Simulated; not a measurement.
# Al$_{2}$O$_{3}$: symmetry broken, then relaxed

All numbers below come from DFT r2SCAN, scalar-relativistic, plane waves, PAW. Cutoff 500 eV, Γ-centred 6×6×4 k-points, Gaussian smearing of 0.05 eV. No spin polarisation. Energies are free energies at this smearing, counted from the undisturbed cell; pressure is positive in compression.

Reference structure (relaxed at this level; this form isn't the usual structure):

```xyz
10
Lattice="4.8344 -2.7555 0.0000 4.8344 2.7555 0.0000 0.0000 0.0000 4.9296" Properties=species:S:1:pos:R:3 pbc="T T T"
Al    8.0436   -0.8853    4.5931
Al    1.6252   -0.8853    4.5931
Al    8.0436    0.8853    2.1283
Al    1.6252    0.8853    2.1283
O     4.8344   -1.5480    2.4113
O     7.5310   -0.6604    2.8965
O     2.1378   -0.6604    2.8965
O     7.5310    0.6604    0.4317
O     2.1378    0.6604    0.4317
O     4.8344    1.5480    4.8761
```

The atoms are displaced (Å, in the unstrained cell):

```tsv
atom	ux	uy	uz
Al1	-0.514	-0.246	0.059
Al2	0.259	0.018	0.179
Al3	-0.163	0.113	-0.479
Al4	0.290	0.100	0.026
O5	0.037	0.125	-0.274
O6	0.044	-0.403	0.158
O7	0.067	0.400	0.064
O8	0.009	0.107	0.235
O9	0.167	-0.062	0.048
O10	-0.195	-0.152	-0.016
```

The cell is strained by (-0.0369, -0.0179, -0.0543, -0.0651, 0.0545, -0.0608) (xx, yy, zz, yz, xz, xy; engineering shear). Cell and atoms are then relaxed.

Does the relaxation return to the undisturbed structure?

Yes (up to a choice of domain or origin): same space group and volume, and an energy 0.0 meV/atom from it. The disturbance itself cost 5056.1 meV/atom. The final space group reads Cmc2_1 (tolerance 0.05 Å) and the volume changes by 0.05 %.

Final structure:

```
Al O
1.0
     4.83576   -2.75680    0.00254
     4.83507    2.75569    0.00160
     0.00210   -0.00081    4.92963
Al O
4 6
Direct
  0.99252 0.67131 0.93162
  0.32878 0.00745 0.93181
  0.67128 0.99253 0.43164
  0.00752 0.32869 0.43183
  0.78127 0.21870 0.48903
  0.89858 0.65903 0.58763
  0.34096 0.10143 0.58764
  0.65897 0.89861 0.08762
  0.10143 0.34098 0.08766
  0.21869 0.78125 0.98899
```

The relaxation, step by step (energy from the first step; small jumps at an unchanged geometry come where the plane waves are selected anew for the new cell):

| step | ΔE (meV/atom) | largest force component (eV/Å) | pressure (GPa) |
| --- | --- | --- | --- |
| 1 | 0.0 | 156.531 | 132.09 |
| 2 | -3621.1 | 22.448 | 45.98 |
| 3 | -4393.5 | 12.348 | 29.51 |
| 4 | -4847.1 | 5.303 | 16.70 |
| 5 | -5023.3 | 2.211 | 5.02 |
| 6 | -5055.3 | 0.076 | -0.14 |
| 7 | -5055.6 | 0.010 | -0.03 |
| 8 | -5055.6 | 0.002 | -0.01 |
| 9 | -5056.1 | 0.002 | -0.04 |

Cost: 3 runs of about 11 core-minutes in all, on Intel Xeon Platinum 8488C (Sapphire Rapids) (shared hosts).